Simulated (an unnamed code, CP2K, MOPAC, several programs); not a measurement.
Energy against volume for KRb2ScF6 (from a published structure), at fixed shape and fractional coordinates, computed by several methods (PBE and r2SCAN, where shown, with plane waves in the unnamed code); the cell shown is that of r2SCAN. With free coordinates or axes held, a curve is too stiff, and on another method's shape its minimum isn't the method's own volume. It is tetragonal, I4/m (No. 87); conventional cell a = 6.298 Å, c = 9.147 Å, 18.14 Å³ an atom. K is surrounded by 6 F at 2.55 Å; Rb is surrounded by 8 F at 2.87–3.16 Å; Sc is surrounded by 6 F at 2.02 Å; F is surrounded by 1 Sc at 2.02 Å and 1 K at 2.55 Å and 4 Rb at 3.16 Å; F is surrounded by 1 Sc at 2.02 Å and 1 K at 2.55 Å and 2 Rb at 2.87 Å. Spin-unpolarised calculation; the starting structure is a published one, and the numbers are computed. Energies count from each curve's lowest point; fits are third-order Birch-Murnaghan.

```
K Rb Sc F
1.0
    -3.14880    3.14880    4.57372
     3.14880   -3.14880    4.57372
     3.14880    3.14880   -4.57372
K Rb Sc F
1 2 1 6
Direct
  0.50000 0.50000 0.00000
  0.25000 0.75000 0.50000
  0.75000 0.25000 0.50000
  0.00000 0.00000 0.00000
  0.22111 0.22111 0.00000
  0.77889 0.77889 0.00000
  0.27620 0.16206 0.43825
  0.16206 0.72380 0.88586
  0.72380 0.83794 0.56175
  0.83794 0.27620 0.11414
```

PBE, on the shape of its own relaxed cell:
```
V (Å³/atom)  E (meV/atom)
     17.986         11.72
     18.560          2.80
     19.134          0.00
     19.708          2.37
     20.282          9.15
```
V₀ = 19.14 Å³ an atom and B₀ = 48 GPa.

**Question.** PBE/DZVP (CP2K), on the shape of the cell shown, gives
```csv
V (Å³/atom),E (meV/atom)
15.963,99.89
17.051,35.35
18.139,5.41
19.228,0.00
20.316,12.58
```
What equilibrium volume and bulk modulus follow?

**Answer.** V₀ = 18.96 Å³ an atom and B₀ = 49 GPa.

PM7 (MOPAC), on the shape of the cell shown, as a cluster of 80 atoms at the zone centre:
```csv
V (Å³/atom),E (meV/atom)
15.963,499.96
17.051,267.07
18.139,117.68
19.228,35.55
20.316,0.00
```
The lowest point is an end point, so the minimum isn't bracketed.

light PBE (260 eV, its own mesh), on the shape of the cell shown:
```
V (Å³/atom)  E (meV/atom)
     16.688         64.26
     17.414         20.44
     18.139          0.12
     18.865          0.00
     19.590         60.01
     20.316         24.06
```
The points scatter about a smooth fit, as a low cutoff and a light mesh can make them, so no fit is quoted.

r2SCAN, on the shape of its own relaxed cell:
```tsv
V (Å³/atom)	E (meV/atom)
17.051	13.05
17.595	3.11
18.139	0.00
18.683	2.66
19.228	10.21
```
V₀ = 18.15 Å³ an atom and B₀ = 56 GPa.

Wall times, where recorded: PBE single point in the unnamed code (11 runs, 10 atoms), 0.84 to 7.7 s each on 2 threads; r2SCAN single point in the unnamed code (5 runs, 10 atoms), 16 to 17 s each on 2 threads. They ran on Arm Neoverse V2. The hosts were shared with other jobs. The unnamed code was a development build.
